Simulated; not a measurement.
**P₂W: a line through an energy map**

One table from this session's results is given with a row withheld; the runs are named, their logs left out.

Computed with an electronic-structure code (DFT PBE, scalar-relativistic, plane waves, PAW, unless a step's input says otherwise).

72 further runs of the same task are left out: 72 set aside as unsound or not needed.

## The structure to begin with

It takes space group Cmc2_1 (No. 36, orthorhombic). The conventional cell has a = 3.187 Å, b = 11.213 Å, c = 5.005 Å, α = 90.00°, β = 90.00°, γ = 90.00°. P (site symmetry m) has 1 P at 2.17 Å and 4 W at 2.49 to 2.51 Å as nearest neighbours. P (site symmetry m) has 1 P at 2.17 Å and 3 W at 2.51 Å as nearest neighbours. W (site symmetry m) is surrounded by 7 P at 2.49 to 2.51 Å.

Structure file:

```cif
data_structure
_symmetry_space_group_name_H-M 'Cmc2_1'
_symmetry_Int_Tables_number 36
_cell_length_a 3.1867
_cell_length_b 11.2131
_cell_length_c 5.0052
_cell_angle_alpha 90.000
_cell_angle_beta 90.000
_cell_angle_gamma 90.000
_cell_volume 178.85
loop_
_atom_site_label
_atom_site_type_symbol
_atom_site_symmetry_multiplicity
_atom_site_Wyckoff_symbol
_atom_site_fract_x
_atom_site_fract_y
_atom_site_fract_z
_atom_site_occupancy
P1 P 4 a 0.50000 0.93039 0.38281 1
P2 P 4 a 0.50000 0.79821 0.70002 1
W1 W 4 a 0.50000 0.59327 0.50017 1
```

This cell was relaxed beforehand with the same method: volume 14.90 Å³/atom, gap on the mesh none (metal).

## What is varied

Atoms count from 1 in the order of the input.

The energy is mapped over a free internal coordinate and the cell.

First coordinate, shift of W5 along [0 0 1], its symmetry partners moved as symmetry demands (measured in the relaxed cell): 11 values from −0.261 Å. Second coordinate, volume per atom at fixed shape: 11 values from 12.82 to 16.99 Å³.

Nothing else is relaxed (all other coordinates fixed). Energies count from the relaxed crystal. Points are written as (first, second).

Set-up of the first run:

input.yaml reads:

```yaml
crystal:
  lattice:
    - [1.5152584853, -5.3317100295, 0.0]
    - [1.5152584853, 5.3317100295, 0.0]
    - [0.0, 0.0, 4.7597952957]
  atoms:
    - { symbol: P, position: [0.5696145756, 0.4303854244, 0.3828106233] }
    - { symbol: P, position: [0.4303854244, 0.5696145756, 0.8828106233] }
    - { symbol: P, position: [0.7017865952, 0.2982134048, 0.7000215162] }
    - { symbol: P, position: [0.2982134048, 0.7017865952, 0.2000215162] }
    - { symbol: W, position: [0.906732677, 0.093267323, 0.4480216033] }
    - { symbol: W, position: [0.093267323, 0.906732677, -0.0519783967] }
basis:
  ecutwfc: 420
kpoints:
  mp_grid: { grid: [6, 6, 4] }
hamiltonian:
  xc: pbe
scf:
  occupations: { method: gaussian, width: 0.15 }
output:
  forces: true
  stress: true
  eigenvalues: true
```

Run with:

```bash
$ dft run input.yaml --threads 4 --pin off --max-ram 8192MiB --backend cpu --events-out ev --progress --plain --runs-dir out
```

Steps of the session up to this table: The run at (−0.261 Å, 12.82 Å³); Grid point (−0.261 Å, 13.23 Å³); Point (−0.261 Å, 13.65 Å³); Point (−0.261 Å, 14.07 Å³); The run at (−0.261 Å, 14.49 Å³); The run at (−0.261 Å, 14.90 Å³); Point (−0.261 Å, 15.32 Å³); The run at (−0.261 Å, 15.74 Å³); Grid point (−0.261 Å, 16.16 Å³); Grid point (−0.261 Å, 16.57 Å³); Grid point (−0.261 Å, 16.99 Å³).

One table of the session follows, with a row left open; its other results are not shown here.

```
volume per atom at fixed shape (Å³)  energy (meV/atom)  slope (meV/atom per Å³)  pressure (GPa)  band gap on the k-mesh (eV)  largest force on an atom (eV/Å)
                              12.82                468                     −298              48                        0.143                             5.37
                              13.23                  ?                        ?               ?                            ?                                ?
                              13.65                277                     −165              26                        0.077                             4.64
                              14.07                220                     −112              18                        0.050                             4.31
                              14.49                183                      −67              11                        0.000                             4.00
                              14.90                163                      −27               4                        0.000                             3.71
                              15.32                159                        7              −1                        0.000                             3.44
                              15.74                168                       36              −6                        0.000                             3.18
                              16.16                189                       61             −10                        0.000                             2.94
                              16.57                219                       83             −13                        0.000                             2.71
                              16.99                257                      101             −16                        0.000                             2.49
```

**Question.** Estimate the row for volume per atom at fixed shape (Å³) = 13.23.

Worked estimate for «energy (meV/atom)». A straight line through the neighbours (12.82, 468) and (13.65, 277) gives 468 + (277 − 468) × (13.23 − 12.82) / (13.65 − 12.82) = 374; a parabola fitted to 3 rows on both sides gives 361.

The run gave: energy (meV/atom): 359; slope (meV/atom per Å³): −226; pressure (GPa): 36; band gap on the k-mesh (eV): 0.108; largest force on an atom (eV/Å): 4.99. In «energy (meV/atom)» the line misses by +15 and the parabola by +2.

Energies count from the relaxed crystal. Slopes come from the forces (and the stress, where the cell changes), not from differences of energies.

In words: The lowest point of the line is at 15.32 Å³, 159 meV/atom from the zero. The highest point computed, at 12.82 Å³, lies 308 meV/atom above the lowest. The gap on the mesh reads zero on part of the line; semilocal functionals close small gaps early. The cutoff or the k-mesh is coarse on purpose, so the map is rough. The gap on the mesh closes on part of the grid. In some runs cutoff or mesh lie under the advised values, so their numbers carry a basis error.

Cost: 13 timed runs behind this (inputs of 6 atoms) took 1.8 s to 3.9 min of wall time each (median 2 s), on 4 threads of Arm Neoverse V2. Of these: PBE single point (11 runs), 1.8 to 2.1 s each; PBE cell relaxation, 70 s. Each time covers all that its run computed. The hosts were shared, so the times are rough. The program was a development build.
